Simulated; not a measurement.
Crystal: SnP.

```
Sn P
1.0
     0.00000    2.77934    2.77934
     2.77934    0.00000    2.77934
     2.77934    2.77934    0.00000
Sn P
1 1
Direct
  0.50000 0.50000 0.50000
  0.00000 0.00000 0.00000
```

The cell comes from a database or a generator and needn't be the stable form of this composition.

```yaml
Program: an electronic-structure code
Task: relaxation of cell and atoms
Functional: revPBE
Potentials_or_basis: all-electron LAPW, relativistic spinors
Basis_error_allowed: 0.001 eV/atom
k_mesh: 6 × 6 × 6
Occupations: fermi-dirac, width 0.025 eV
Spin: spin-orbit coupling, no magnetisation
```

At the start: volume 21.47 Å³/atom.

Task: Where does the relaxation end?

Result: Over 5 steps the energy falls by 4.3 meV/atom and the volume is 22.11 Å³/atom (+3.0 %); space group Fm-3m (No. 225, to 0.05 Å).

Step by step:
| step | energy change (eV) | largest force (eV/Å) | volume (Å³) |
| --- | --- | --- | --- |
| 1 | 0.0000 | 0.0000 | 42.94 |
| 2 | -0.0040 | 0.0000 | 45.21 |
| 3 | -0.0086 | 0.0000 | 44.28 |
| 4 | -0.0086 | 0.0000 | 44.23 |
| 5 | -0.0086 | 0.0000 | 44.23 |

Final structure:
```yaml
crystal:
  lattice:
    - [0.00000, 2.80681, 2.80681]
    - [2.80681, 0.00000, 2.80681]
    - [2.80681, 2.80681, 0.00000]
  atoms:
    - { symbol: Sn, position: [0.50000, 0.50000, 0.50000] }
    - { symbol: P, position: [0.00000, 0.00000, 0.00000] }
```

Cost: the revPBE cell relaxation with spin-orbit coupling behind this (2 atoms in its input) took 58 s (wall time) on one thread of Arm Neoverse V2, with a peak memory of 0.38 GiB. Command: `dft run input.yaml --threads 1 --pin off --max-ram 2560MiB --backend cpu --events-out ev --progress --plain --runs-dir out`. The host was shared with other jobs. The program was a development build.
